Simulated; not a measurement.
Crystal: Te2Pd (Merenskyite).

```
Te Pd
1.0
     4.03650    0.00000    0.00000
    -2.01825    3.49571    0.00000
     0.00000    0.00000    5.12620
Te Pd
2 1
Direct
  0.66667 0.33333 0.75000
  0.33333 0.66667 0.25000
  0.00000 0.00000 0.00000
```

- Program: an electronic-structure code
- Task: relaxation of cell and atoms
- Functional: PBEsol
- Dispersion: D3(BJ)
- Potentials or basis: built-in PAW
- Cutoff: 420 eV (not typed: the program's choice for these potentials)
- k mesh: 8 × 8 × 5
- Occupations: fermi-dirac, width 0.05 eV
- Spin: no spin polarisation

At the start: volume 24.11 Å³/atom.

Question: Where does the relaxation end?

Answer: It ends after 7 steps and the volume is 22.76 Å³/atom (-5.6 %); space group P-3m1 (No. 164, to 0.05 Å).

Step by step:
| step | energy change (eV) | largest force (eV/Å) | volume (Å³) |
| --- | --- | --- | --- |
| 1 | 0.0000 | 0.7167 | 72.33 |
| 2 | -0.0639 | 0.6942 | 68.12 |
| 3 | -0.1086 | 0.0427 | 69.00 |
| 4 | -0.1111 | 0.0258 | 68.38 |
| 5 | -0.1114 | 0.0027 | 68.25 |
| 6 | -0.1114 | 0.0007 | 68.28 |
| 7 | -0.1104 | 0.0008 | 68.28 |

Final structure:
```
CELL_PARAMETERS angstrom
3.99312 0.00000 0.00000
-1.99656 3.45814 0.00000
0.00000 0.00000 4.94469
ATOMIC_POSITIONS crystal
Te 0.66667 0.33333 0.72607
Te 0.33333 0.66667 0.27393
Pd 0.00000 0.00000 0.00000
```

Caveat: the plane-wave basis is chosen anew once the cell has moved, so the energies of steps on either side of that aren't comparable; the PAW data sets come from PBE, with cores solved anew for the run's functional, which leaves a small shift of forces and pressure.

Run time: the PBEsol+D3(BJ) cell relaxation behind this (3 atoms in its input) took 29 s (wall time) on 2 threads of Intel Xeon at 2.5 GHz (Skylake/Cascade Lake), with a peak memory of 0.43 GiB. Command: `dft run input.yaml --threads 2 --pin off --max-ram 5632MiB --backend cpu --events-out ev --progress --plain --runs-dir out`. The host was shared, and the program was a development build.
